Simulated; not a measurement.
LiPb:

```
Pb Li
1.0
     3.52200    0.00000    0.00000
     0.00000    3.52200    0.00000
     0.00000    0.00000    3.52200
Pb Li
1 1
Cartesian
  0.0000 0.0000 0.0000
  1.7610 1.7610 1.7610
```

```yaml
Program: an electronic-structure code
Task: single point
Functional: PBE
Potentials_or_basis: built-in PAW
Cutoff: "420 eV (not typed: the program's choice for these potentials)"
k_mesh: 8 × 8 × 8
Occupations: fermi-dirac, width 0.05 eV
Spin: no spin polarisation
```

On this cell: pressure 1.6 GPa; largest force zero by symmetry; band gap on the k mesh none (metal or under the smearing width).

The same run follows on a disturbed copy (atoms moved at random, drawn with an rms of 0.05 Å):

```xyz
2
Lattice="3.5220 0.0000 0.0000 0.0000 3.5220 0.0000 0.0000 0.0000 3.5220" Properties=species:S:1:pos:R:3 pbc="T T T"
Pb    0.0342    0.0478   -0.0227
Li    1.8168    1.8283    1.7957
```

Question: What does the disturbed cell give?

Answer: The energy (extrapolated to zero smearing) moves by +1.7 meV/atom; pressure 1.6 GPa; largest force 0.103 eV/Å; band gap on the k mesh none (metal or under the smearing width).

Forces in eV/Å, atoms in the order of the input:
```
Pb   0.035  0.031  0.092
Li  -0.035 -0.031 -0.092
```

Timing: of two timed runs behind this (PBE single point; inputs of 2 atoms), the shorter needed 0.81 s of wall time and the longer 6.1 s, on 2 threads of Intel Xeon Platinum 8259CL (Skylake/Cascade Lake). The hosts were shared, and the program was a development build.
